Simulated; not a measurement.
# Hf (P6/mmm): settings compared

One crystal, Hf, is run at these levels: r2SCAN, PBEsol; tasks: single point, equation of state, band structure.

All numbers are computed with an electronic-structure code; they aren't measurements. Logs are shortened: lines on timing, memory, paths and dates and some standing lists are left out, and cuts for length are marked.

## Step 1: The structure

The structure is hexagonal, space group P6/mmm (No. 191). The conventional cell has a = 4.962 Å, b = 4.962 Å, c = 3.086 Å, α = 90.00°, β = 90.00°, γ = 120.00°. Around Hf (site symmetry 6/mmm) lie 14 Hf at 3.09 to 3.25 Å. Hf (site symmetry -6m2) has 11 Hf at 2.87 to 3.25 Å as nearest neighbours.

This isn't the form of Hf at room conditions, which is hcp.

## Step 2: Single point, r2SCAN, 20.62 Å³/atom (volume scaled by 0.94)

Input file input.yaml:

```yaml
crystal:
  lattice:
    - [4.8610290882, 0.0, 0.0]
    - [-2.4305145441, 4.2097746788, 0.0]
    - [0.0, 0.0, 3.0232302404]
  atoms:
    - { symbol: Hf, position: [0.0, 0.0, 0.0] }
    - { symbol: Hf, position: [0.3333333333, 0.6666666667, 0.5] }
    - { symbol: Hf, position: [0.6666666667, 0.3333333333, 0.5] }
hamiltonian:
  xc: r2scan
  pseudopotentials: { kind: paw }
kpoints:
  mp_grid: { grid: [6, 6, 9] }
scf:
  occupations: { method: fermi_dirac, width: 0.05 }
output:
  forces: true
  stress: true
  eigenvalues: true
```

Potentials or basis: built-in PAW.

Run with:

```
$ dft run input.yaml --threads 2 --pin off --max-ram 5632MiB --backend cpu --events-out ev --progress --plain --runs-dir out
```

Log:

```text
Warning: RAYON_NUM_THREADS=2 ignored (pool sized by the plan → 2); use --threads N
Engine: dft, aarch64-unknown-linux-gnu
Pseudopotentials: kind: paw
Pseudopotential: Hf, paw, valence charge 26, recommended cutoff 500 eV (meta_gga), Hf.paw
Functional definition: r2SCAN
  parameter k0 = 0.174
  parameter k1 = 0.065
  parameter a1 = 4.9479
  exchange = r2scan_x(k0 = k0, k1 = k1, a1 = a1)
  correlation = r2scan_c
Crystal: 3 atoms, lattice volume = 61.867 Å³
Basis set: ecut = 500 eV, 1553 PW (Γ), exchange–correlation on 144×144×96 points (64 copies of the dense FFT grid, shifted against one another)
Bands: 47, of which v1, the nominal top of the filled ones, is band 39 counted from 1 (38 counted from 0)
Symmetry: 24 space group operations
Space group: P6/mmm (ITA 191), of the structure as read, at distance tolerance 4.0e-5 Å
k-points: 35 of 324
Non-local potential: Hf, projectors of the file, l = 0: 3, l = 1: 2, l = 2: 2, l = 3: 3
PAW form: soft (Blöchl's): semilocal exchange-correlation on the pseudo side does not see the compensation charge
PAW frozen core: Hf, regenerated for the run's functional (the file was generated under x = pbe(κ = 0.804, μ = 0.2195149727645171), c = pbe(β = 0.06672455060314922))
PAW one-centre angular grid: Hf, 974 points (default); XC on 160 Gauss nodes
Initial density: superposition of atomic densities (neutral atoms: chi_scale 0, normalization atom), corrected by the library's trained network
Initial wavefunctions: pseudopotential atomic-orbital guess
Functional: x = r2scan, c = r2scan; τ floored in thin density (d = 2e-4 eV/Å³)
SCF iter   1: F=—  HF=-47198.970561 eV  |F-HF|=—  |Δ(HF+E_count)|=         —  Δρ=1.31e-2  dr2=2.09e-1  dr2_τ=6.06e-2  ethr=1.77e-3  ⟨swp⟩=4.5  Hψ=4850  notcnv=0
preconditioner: auto → Kerker (q_TF=auto, 2.836 Å⁻¹)  [metal: Δε(μ)=0.021 eV  Ē_g=18.140 eV  σ=0.050 eV  W_gap=0.11  n_scr=26 (ndim 8)  ℏωp=40.1 eV  f_vac=0.000  D(μ)=2.72/eV (n_scr^D=26)]
SCF iter   2: F=—  HF=-47198.978418 eV  |F-HF|=—  |Δ(HF+E_count)|=   7.86e-3  Δρ=5.38e-3  dr2=1.96e-2  dr2_τ=6.47e-3  ethr=2.69e-4  ⟨swp⟩=2.0  Hψ=3102  notcnv=0  defer=59
SCF iter   3: F=—  HF=-47198.978782 eV  |F-HF|=—  |Δ(HF+E_count)|=   3.64e-4  Δρ=3.99e-3  dr2=1.07e-2  dr2_τ=5.31e-4  ethr=2.52e-5  ⟨swp⟩=2.1  Hψ=2177  notcnv=0  defer=59
SCF iter   4: F=—  HF=-47198.980070 eV  |F-HF|=—  |Δ(HF+E_count)|=   1.29e-3  Δρ=2.09e-3  dr2=2.34e-3  dr2_τ=1.63e-4  ethr=1.37e-5  ⟨swp⟩=2.2  Hψ=2087  notcnv=0  defer=59
SCF iter   5: F=—  HF=-47198.980560 eV  |F-HF|=—  |Δ(HF+E_count)|=   4.90e-4  Δρ=7.35e-4  dr2=4.61e-4  dr2_τ=4.59e-5  ethr=3.00e-6  ⟨swp⟩=2.7  Hψ=2958  notcnv=0  defer=59
SCF iter   6: F=—  HF=-47198.980396 eV  |F-HF|=—  |Δ(HF+E_count)|=   1.63e-4  Δρ=1.96e-4  dr2=2.73e-5  dr2_τ=1.75e-6  ethr=5.92e-7  ⟨swp⟩=2.0  Hψ=2958  notcnv=0  defer=59
SCF iter   7: F=—  HF=-47198.980399 eV  |F-HF|=—  |Δ(HF+E_count)|=   3.08e-6  Δρ=6.08e-5  dr2=4.07e-6  dr2_τ=4.65e-7  ethr=3.50e-8  ⟨swp⟩=2.0  Hψ=2962  notcnv=0  defer=59
SCF iter   8: F=—  HF=-47198.980399 eV  |F-HF|=—  |Δ(HF+E_count)|=   3.94e-7  Δρ=2.23e-5  dr2=4.26e-7  dr2_τ=3.33e-8  ethr=5.22e-9  ⟨swp⟩=2.0  Hψ=2962  notcnv=0  defer=59
SCF iter   9: F=-47198.980399 eV  HF=-47198.980399 eV  |F-HF|=4.27e-8  |Δ(HF+E_count)|=   6.68e-8  Δρ=7.57e-6  dr2=8.07e-8  dr2_τ=3.43e-9  ethr=1.28e-10  ⟨swp⟩=8.4  Hψ=6647  notcnv=0
SCF 1 converged in 9 iterations: F = -47198.980399 eV  dr2 = 8.07e-8
SCF converged after 9 iterations
Free energy (F): -47198.980399 eV
Harris-Foulkes:  -47198.980399 eV  (|F-HF|=4.27e-8)
Internal energy: -47198.961063 eV  (E = F + TS)
E sigma→0 (E₀):  -47198.970731 eV
Entropy (-TS):   -0.019336 eV (-6.445 meV/atom)
Fermi energy:    21.487579 eV
--- Per-component energies (eV) ---
  E_band       = 211.172533
  E_kinetic    = 1283.189264
  E_local      = -14609.429660  (includes V_loc(G=0)·N_el)
  E_nonlocal   = -3745.108925
  E_hartree    = 6933.709974
  E_xc         = -853.588702
  E_vxc        = -885.133664  (∫ρ·V_xc dr)
  E_paw        = -20859.026678  (= ΣΔE_a)
  E_vpaw       = 4256.458587  (= ΣTr[D̂ρ^β])
  E_aug_tail   = -0.000003  (compensation charges beyond the density's cutoff)
  E_vtau       = 43.780524  (kinetic-family band-sum trace: ∫τ·v_τ [+ j·A + Jᵃ·Aᵃ] dr)
  E_ewald      = -15349.670898
  E_core_change = 0.964566  (= ΣΔE_core)
  E_smearing   = -0.019336  (= −TS)
  E_closure    = 0.000000  (closes the sum)
  Σ components = -47198.980399   (vs F -47198.980399, Δ=0.00e0)
--- Forces (eV/Å), atoms counted from 1 ---
  atom   1  Hf     0.00000000     0.00000000     0.00000000
  atom   2  Hf    -0.00000000     0.00000000     0.00000000
  atom   3  Hf    -0.00000000    -0.00000000     0.00000000
  max |Σ_I F_I| component: 5.55e-17 eV/Å
--- Stress (GPa, compression-positive) ---
        8.379500      -0.000000       0.000000
       -0.000000       8.379500       0.000000
        0.000000       0.000000       8.867963
  P = ⅓ Tr σ = 8.5423 GPa (85.423 kbar)
--- Band table (eV; the first three rows and the last of 35) ---
  k-point 0: bands = ["-41.9974", "-41.8005", "-41.6645", "-10.2951", "-10.2951", "-10.1750", "-10.1750", "-9.7191", "-9.4564", "-9.3693", "-9.3265", "-9.3265", "9.5667", "9.5675", "9.5977", "9.5977", "9.6175", "9.6175", "9.6554", "9.7585", "9.7732", "9.7797", "9.7797", "9.8263", "9.8263", "9.8279", "9.8279", "9.8376", "9.8428", "9.8428", "9.8851", "9.8903", "9.8910", "13.6823", "18.6607", "20.6995", "20.6995", "20.7916", "20.7916", "20.9645", "22.8540", "23.9327", "23.9327", "24.7290", "24.7290", "24.7614", "24.7614"]
  k-point 1: bands = ["-41.9917", "-41.7969", "-41.6600", "-10.2842", "-10.2842", "-10.1543", "-10.1543", "-9.7946", "-9.5511", "-9.4469", "-9.3313", "-9.3313", "9.5675", "9.5683", "9.6032", "9.6032", "9.6159", "9.6159", "9.6468", "9.7592", "9.7729", "9.7851", "9.7851", "9.8244", "9.8244", "9.8284", "9.8318", "9.8318", "9.8417", "9.8417", "9.8758", "9.8903", "9.8909", "14.0165", "19.0217", "20.4748", "20.4748", "20.5221", "20.5221", "21.5213", "23.2267", "23.7641", "23.7641", "24.5046", "24.5046", "25.1861", "25.1861"]
  k-point 2: bands = ["-41.9771", "-41.7877", "-41.6485", "-10.2564", "-10.2564", "-10.0995", "-10.0995", "-9.9795", "-9.7875", "-9.6396", "-9.3458", "-9.3458", "9.5696", "9.5706", "9.6120", "9.6120", "9.6176", "9.6176", "9.6267", "9.7610", "9.7724", "9.7989", "9.7989", "9.8063", "9.8200", "9.8200", "9.8356", "9.8356", "9.8453", "9.8453", "9.8546", "9.8905", "9.8906", "14.9407", "19.7489", "19.7489", "19.8188", "20.0792", "20.0792", "23.1225", "23.6936", "23.6936", "23.9655", "23.9655", "24.3396", "25.9314", "25.9314"]
  k-point 34: bands = ["-41.9491", "-41.6992", "-41.6992", "-10.5703", "-10.2690", "-10.2690", "-9.9982", "-9.8608", "-9.8608", "-9.7792", "-9.7792", "-9.2621", "9.5686", "9.5690", "9.5970", "9.5979", "9.5979", "9.6461", "9.6461", "9.7820", "9.7820", "9.7879", "9.8125", "9.8125", "9.8239", "9.8251", "9.8251", "9.8321", "9.8321", "9.8569", "9.8667", "9.8667", "9.8737", "17.7050", "19.2495", "19.2495", "20.1333", "20.1413", "20.1413", "22.0620", "22.0620", "23.0897", "23.0897", "24.8103", "25.1973", "26.8554", "28.7239"]
```

It took 6 s on 2 threads of Arm Neoverse V2, shared host; peak memory 0.53 GiB.

Results:

```yaml
Free_energy: -47198.9804 eV
Pressure: 8.5 GPa
Band_gap_on_the_k_mesh: none (metal or under the smearing width)
```

Caveat: the PAW data sets come from PBE, with cores solved anew for the run's functional, which leaves a small shift of forces and pressure.

## Step 3: Single point, r2SCAN, 21.06 Å³/atom (volume scaled by 0.96)

input.yaml, as its differences from that of step 2:

```diff
@@ -2,5 +2,5 @@
   lattice:
-    - [4.8610290882, 0.0, 0.0]
-    - [-2.4305145441, 4.2097746788, 0.0]
-    - [0.0, 0.0, 3.0232302404]
+    - [4.8952628153, 0.0, 0.0]
+    - [-2.4476314076, 4.2394219562, 0.0]
+    - [0.0, 0.0, 3.0445212957]
   atoms:
```

Potentials or basis: built-in PAW.

Run with:

```
$ dft run input.yaml --threads 2 --pin off --max-ram 5632MiB --backend cpu --events-out ev --progress --plain --runs-dir out
```

Wall time 6.1 s (2 threads of Arm Neoverse V2, shared host); peak memory 0.52 GiB.

Results (log left out):

```
Free energy            : -47199.0387 eV
Pressure               : 5.7 GPa
Band gap on the k mesh : none (metal or under the smearing width)
```

Caveat: the PAW data sets come from PBE, with cores solved anew for the run's functional, which leaves a small shift of forces and pressure.

## Step 4: Single point, r2SCAN, 21.50 Å³/atom (volume scaled by 0.98)

input.yaml, as its differences from that of step 3:

```diff
@@ -2,5 +2,5 @@
   lattice:
-    - [4.8952628153, 0.0, 0.0]
-    - [-2.4476314076, 4.2394219562, 0.0]
-    - [0.0, 0.0, 3.0445212957]
+    - [4.9290243154, 0.0, 0.0]
+    - [-2.4645121577, 4.2686602729, 0.0]
+    - [0.0, 0.0, 3.0655186578]
   atoms:
```

Run with:

```
$ dft run input.yaml --threads 2 --pin off --max-ram 5632MiB --backend cpu --events-out ev --progress --plain --runs-dir out
```

Wall time 6.5 s (2 threads of Arm Neoverse V2, shared host); peak memory 0.53 GiB.

The run converged. Its results:

| Property | Result |
| --- | --- |
| Free energy | -47199.0746 eV |
| Pressure | 3.1 GPa |
| Band gap on the k mesh | none (metal or under the smearing width) |

Caveat: the PAW data sets come from PBE, with cores solved anew for the run's functional, which leaves a small shift of forces and pressure.

## Step 5: Single point, r2SCAN, 21.94 Å³/atom

input.yaml, as its differences from that of step 4:

```diff
@@ -2,5 +2,5 @@
   lattice:
-    - [4.9290243154, 0.0, 0.0]
-    - [-2.4645121577, 4.2686602729, 0.0]
-    - [0.0, 0.0, 3.0655186578]
+    - [4.962329544, 0.0, 0.0]
+    - [-2.481164772, 4.297503447, 0.0]
+    - [0.0, 0.0, 3.08623225]
   atoms:
```

Run with:

```
$ dft run input.yaml --threads 2 --pin off --max-ram 5632MiB --backend cpu --events-out ev --progress --plain --runs-dir out
```

Run time: 8.2 s. Hardware: 2 threads of Arm Neoverse V2, shared host; peak memory 0.56 GiB.

Results (log left out):

| Quantity | Value |
| --- | --- |
| Free energy | -47199.0899 eV |
| Pressure | 0.7 GPa |
| Band gap on the k mesh | none (metal or under the smearing width) |

Caveat: the PAW data sets come from PBE, with cores solved anew for the run's functional, which leaves a small shift of forces and pressure.

## Step 6: Single point, r2SCAN, 22.38 Å³/atom (volume scaled by 1.02)

input.yaml, as its differences from that of step 5:

```diff
@@ -2,5 +2,5 @@
   lattice:
-    - [4.962329544, 0.0, 0.0]
-    - [-2.481164772, 4.297503447, 0.0]
-    - [0.0, 0.0, 3.08623225]
+    - [4.9951936113, 0.0, 0.0]
+    - [-2.4975968057, 4.3259645642, 0.0]
+    - [0.0, 0.0, 3.1066714698]
   atoms:
@@ -20 +20,5 @@
   eigenvalues: true
+  write_density: true
+  write_potential: true
+  elf: true
+  volumetric_format: npy
```

Potentials or basis: built-in PAW.

Run with:

```
$ dft run input.yaml --threads 2 --pin off --max-ram 5632MiB --backend cpu --events-out ev --progress --plain --runs-dir out
```

Wall time 9.7 s (2 threads of Arm Neoverse V2, shared host); peak memory 0.57 GiB.

Results (log left out):

- Free energy: -47199.0865 eV
- Pressure: -1.5 GPa
- Band gap on the k mesh: none (metal or under the smearing width)

Caveat: the PAW data sets come from PBE, with cores solved anew for the run's functional, which leaves a small shift of forces and pressure.

## Step 7: Single point, r2SCAN, 22.82 Å³/atom (volume scaled by 1.04)

input.yaml, as its differences from that of step 6:

```diff
@@ -2,5 +2,5 @@
   lattice:
-    - [4.9951936113, 0.0, 0.0]
-    - [-2.4975968057, 4.3259645642, 0.0]
-    - [0.0, 0.0, 3.1066714698]
+    - [5.0276308424, 0.0, 0.0]
+    - [-2.5138154212, 4.3540560303, 0.0]
+    - [0.0, 0.0, 3.1268452265]
   atoms:
```

Run with:

```
$ dft run input.yaml --threads 2 --pin off --max-ram 5632MiB --backend cpu --events-out ev --progress --plain --runs-dir out
```

It took 10 s on 2 threads of Arm Neoverse V2, shared host; peak memory 0.57 GiB.

It converged, with:

```
Free energy            : -47199.0659 eV
Pressure               : -3.5 GPa
Band gap on the k mesh : none (metal or under the smearing width)
```

Caveat: the PAW data sets come from PBE, with cores solved anew for the run's functional, which leaves a small shift of forces and pressure.

## Step 8: Single point, r2SCAN, 23.25 Å³/atom (volume scaled by 1.06)

input.yaml, as its differences from that of step 7:

```diff
@@ -2,5 +2,5 @@
   lattice:
-    - [5.0276308424, 0.0, 0.0]
-    - [-2.5138154212, 4.3540560303, 0.0]
-    - [0.0, 0.0, 3.1268452265]
+    - [5.0596548321, 0.0, 0.0]
+    - [-2.5298274161, 4.381789619, 0.0]
+    - [0.0, 0.0, 3.1467619751]
   atoms:
```

Run with:

```
$ dft run input.yaml --threads 2 --pin off --max-ram 5632MiB --backend cpu --events-out ev --progress --plain --runs-dir out
```

It took 11 s on 2 threads of Arm Neoverse V2, shared host; peak memory 0.57 GiB.

It converged, with:

```
Free energy            : -47199.0296 eV
Pressure               : -5.3 GPa
Band gap on the k mesh : none (metal or under the smearing width)
```

Caveat: the PAW data sets come from PBE, with cores solved anew for the run's functional, which leaves a small shift of forces and pressure.

## Step 9: Equation of state, r2SCAN

Potentials or basis: built-in PAW.

No new run: the results of the series are fitted here.

What came out:

- Equilibrium volume: 22.07 Å³/atom
- Bulk modulus at fixed shape and positions: 112 GPa
- Pressure derivative of the bulk modulus: 3.5

Energy against volume, from the lowest point:
| volume (Å³/atom) | energy (meV/atom) |
| --- | --- |
| 20.622 | 36.51 |
| 21.061 | 17.08 |
| 21.500 | 5.12 |
| 21.939 | 0.00 |
| 22.377 | 1.14 |
| 22.816 | 8.00 |
| 23.255 | 20.10 |

Caveat: the cell was scaled at fixed shape and fractional positions, which overstates the stiffness of a crystal with free parameters, most of all of layers and chains; the PAW data sets were made with another functional, which shifts forces and pressure a little. The run has no spin-orbit coupling, so splittings on Hf are missing.

(Continued in part 2 of 2.)
